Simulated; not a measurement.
EuMg2Sb2:

```
Eu Sb Mg
1.0
     4.69500    0.00000    0.00000
    -2.34750    4.06599    0.00000
     0.00000    0.00000    7.72400
Eu Sb Mg
1 2 2
Direct
  0.00000 0.00000 0.00000
  0.33333 0.66667 0.25290
  0.66667 0.33333 0.74710
  0.66667 0.33333 0.36920
  0.33333 0.66667 0.63080
```

Base run:

| Property | Result |
| --- | --- |
| Program | unnamed code |
| Functional | LDA |
| Potentials or basis | all-electron LAPW, scalar-relativistic |
| Cutoff | 184 eV |
| Density cutoff | 736 eV |
| Basis error allowed | 0.002 eV/atom |
| k mesh | 7 × 7 × 4 |
| Occupations | fermi-dirac, width 0.05 eV |
| Spin | collinear spin, ferromagnetic start |
| Starting moments | [7.0, 0.0, 0.0, 0.0, 0.0] μB |

Its results: pressure -2.8 GPa; net moment 7.00 μB per cell; site moments Eu +6.94; Sb -0.02; Mg -0.00 μB; largest force 0.147 eV/Å.

Task: After a change of settings the same cell gave: pressure 0.1 GPa; net moment 7.00 μB per cell; site moments Eu +7.00; Sb -0.03; Mg -0.01 μB; largest force 0.034 eV/Å. Which change was it?
A. functional from LDA to PBEsol; basis error allowed from 0.002 eV/atom to 0.001 eV/atom
B. functional from LDA to r2SCAN
C. functional from LDA to PBEsol

Result: B.

Caveats: an open f shell can end in a state above the lowest; a cell with one magnetic atom can't hold antiferromagnetic order, which such compounds often take.

Not every run made on this cell is shown here.

Wall times with 5 atoms in the input: PBEsol single point, 34 s; LDA band structure, 1.9 min; PBEsol band structure, 2.1 min; r2SCAN band structure, 2.9 min. They ran on 4 threads of Arm Neoverse V1 or Intel Xeon at 2.5 GHz (Skylake/Cascade Lake). The times give a sense of scale, and aren't a controlled comparison. The hosts were shared with other jobs. The program was a development build.
